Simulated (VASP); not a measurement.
# GaP: single point with PBE

The system is GaP.

```
Ga P
1.0
     3.84172    0.00000    0.00000
    -1.92086    3.32703    0.00000
     0.00000    0.00000    6.33293
Ga P
2 2
Direct
  0.33333 0.66667 0.00005
  0.66667 0.33333 0.50005
  0.33333 0.66667 0.37395
  0.66667 0.33333 0.87395
```

Measurements of this composition are mostly on another form, of space group No. 216.

```json
{
  "Program": "VASP 6.6.1",
  "Task": "single point",
  "Functional": "PBE",
  "Potentials or basis": "VASP PAW PBE potentials, release 64 (Ga_d, P)",
  "Cutoff": "520 eV",
  "k mesh": "8 × 8 × 4",
  "Occupations": "gaussian, width 0.029 eV",
  "Spin": "no spin polarisation"
}
```

| Item | Value |
| --- | --- |
| Pressure | 2.4 GPa |
| Band gap on the k mesh | 1.37 eV, direct |

Forces on the atoms (eV/Å):
```
Ga   0.000  0.000  0.002
Ga   0.000  0.000  0.002
P    0.000  0.000 -0.002
P    0.000  0.000 -0.002
```

Levels at points of the mesh, in eV from the valence-band top:
| k point | band 16 | band 17 | band 18 | band 19 | band 20 | band 21 |
| --- | --- | --- | --- | --- | --- | --- |
| (0.00, 0.00, 0.00) | -0.18 | 0.00 | 0.00 | 1.37 | 1.84 | 3.65 |
| (0.50, 0.00, 0.00) | -2.75 | -2.47 | -1.21 | 1.52 | 2.87 | 3.80 |
| (0.00, 0.00, 0.50) | -0.70 | -0.70 | -0.70 | 2.14 | 2.14 | 4.42 |
| (0.50, 0.00, 0.50) | -2.18 | -2.11 | -2.11 | 1.69 | 1.69 | 3.04 |

It took 55 s on 1 thread of Intel(R) Xeon(R) Platinum 8488C (Sapphire Rapids), on a shared host, peak memory 0.21 GiB.

A k mesh can miss the band edges.
